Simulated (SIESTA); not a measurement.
## CdTe in SIESTA: convergence with Tolerance

Crystal: CdTe.

```
CELL_PARAMETERS angstrom
4.63327 0.00000 0.00000
-2.31663 4.01253 0.00000
0.00000 0.00000 7.60243
ATOMIC_POSITIONS crystal
Te 0.66062 0.33362 0.87128
Te 0.33317 0.66559 0.37525
Cd 0.67246 0.32369 0.50309
Cd 0.33344 0.67466 0.99884
```

The cell comes from a database or a generator and needn't be the stable form of this composition.

The cell isn't the ideal one: atoms moved at random, drawn with an rms of 0.05 Å.

```yaml
Program: SIESTA 5.4.2
Task: single point
Functional: PBEsol
Potentials_or_basis: PseudoDojo 0.4 standard (PBEsol files)
Basis: DZP (energy shift 0.002 Ry)
Grid_cutoff: 800 Ry
Energy_shift: 0.002 Ry
k_mesh: 5 × 5 × 3
Occupations: fermi-dirac, width 0.05 eV
Spin: no spin polarisation
```

These are the settings of the first run; the series varies Tolerance, with any setting tied to it.

Hardware: 1 thread of Arm Neoverse V1, on a shared host.

**Question.** The values tried are 0.1, 0.01, 0.001, 0.0001, 1e-05, 1e-06, loosest first. From which on does the gap on the mesh stay within 0.01 eV of the tightest run that finished?

**Answer.** From 0.01 on.

```tsv
Tolerance	energy less the tightest run, at zero smearing (meV/atom)	pressure (GPa)	gap on the mesh (eV)	SCF cycles	CPU time (s)	peak memory (GiB)
0.1	0.99	-1.03	0.768	4	35	0.44
0.01	0.00	-1.10	0.788	6	42	0.44
0.001	0.00	-1.10	0.787	8	48	0.44
0.0001	0.00	-1.10	0.787	10	55	0.44
1e-05	0.00	-1.10	0.787	11	59	0.45
1e-06	0.00	-1.10	0.787	12	62	0.44
```

Against the tightest run, the energy stays within 1 meV/atom from 0.1 on; the pressure stays within 0.1 GPa from 0.1 on. The tightest run that finished is the yardstick and may itself not be fully converged.

Caveat, for the tightest run too: semicore shells carry a single zeta, which can move pressures by several GPa and volumes by a few percent; spin-orbit coupling is left out, which moves the levels of the heavy elements; the basis of atomic orbitals isn't converged, which shifts pressures, moduli and gaps.
